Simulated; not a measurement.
PNO (Cc) from LDA to hybrids

All numbers come from a PAW code. (Simulation; spin polarisation is off.)

The cell is PNO (Cc) from a database structure; cell and atoms were relaxed with r2SCAN. It is monoclinic, Cc (No. 9); conventional cell a = 6.554 Å, b = 6.571 Å, c = 4.619 Å, β = 130.8°, 12.55 Å³ an atom. P has 2 N at 1.56 Å and 2 O at 1.60 Å; N has 2 P at 1.56 Å; O has 2 P at 1.60 Å.

```
P N O
1.0
     3.27716   -3.28561    0.00406
     3.27716    3.28561    0.00406
    -3.02348    0.00000    3.49224
P N O
2 2 2
Cartesian
  2.4269 -2.3661 0.0041
  0.9152 2.3661 1.7502
  2.9253 -1.1814 0.8834
  1.4135 1.1814 2.6295
  0.6366 -2.8858 2.6159
  2.1483 2.8858 0.8698
```

Gaps on the r2SCAN cell, each the least over its mesh and the special points:
```
   level       k mesh  gap (eV)      kind  edges  least direct gap (eV)        rough cost
     LDA        6×6×8      4.98  indirect  Y → Γ                   5.52   21 core-seconds
     PBE        6×6×8      5.17  indirect  Y → Γ                   5.69   26 core-seconds
  r2SCAN        6×6×8      5.77  indirect  Y → Γ                   6.31   40 core-seconds
   HSE06        4×4×4      6.71  indirect  Y → Γ                   7.28  2.6 core-minutes
DDH-PBE0        4×4×4      8.11  indirect  Y → Γ                   8.70    4 core-minutes
    PBE0        4×4×4      7.48  indirect  Y → Γ                   8.05  2.6 core-minutes
 LC-ωPBE  4×4×4 alone     12.30  indirect  Y → Γ                  12.97  100 core-seconds
```
PBE: smearing of 0.02 eV; the others have fixed occupations.
Wave cutoffs: 420 eV, 500 eV (r2SCAN).
A mesh marked alone had no extra points solved.
Costs come from shared machines and give only the order; PBE's includes the band path. The runs had 4 threads of Arm Neoverse V1, on a shared host.

With HSE06 the valence top lies at Y and the conduction bottom at Γ, 6.71 eV higher; the smallest vertical gap, at Γ–Y (0.10 of the way from Γ), is 7.28 eV.

r2SCAN covers 39 % of the step from PBE to HSE06, while HSE06 needs about 4 times r2SCAN's rough cost (on a coarser mesh). Among these functionals the gap stays indirect.

r2SCAN (ground state on 6×6×6): The electronic dielectric tensor ε∞ is a tensor with principal values 2.74, 2.97, 3.35. Born charges, averaged over directions: P +4.16, N -2.18, O -1.99 e. PBE (ground state on 6×6×6): ε∞: a tensor with principal values 2.85, 3.10, 3.52. Born charges, averaged over directions: P +4.16, N -2.17, O -1.99 e.

On the PBEsol cell (a = 6.589 Å, b = 6.600 Å, c = 4.634 Å, β = 130.9°), with PBEsol: All optical modes at Γ are real, from 211 to 1277 cm⁻¹ without the longitudinal term; this says nothing of other wave vectors. With the long-range field the highest mode reaches 1389 cm⁻¹. ε∞: a tensor with principal values 2.89, 3.16, 3.59. With the ions relaxed, ε⁰ is a tensor with principal values 6.1, 6.3, 6.7. Born charges, averaged over directions: P +4.16, N -2.17, O -1.99 e.
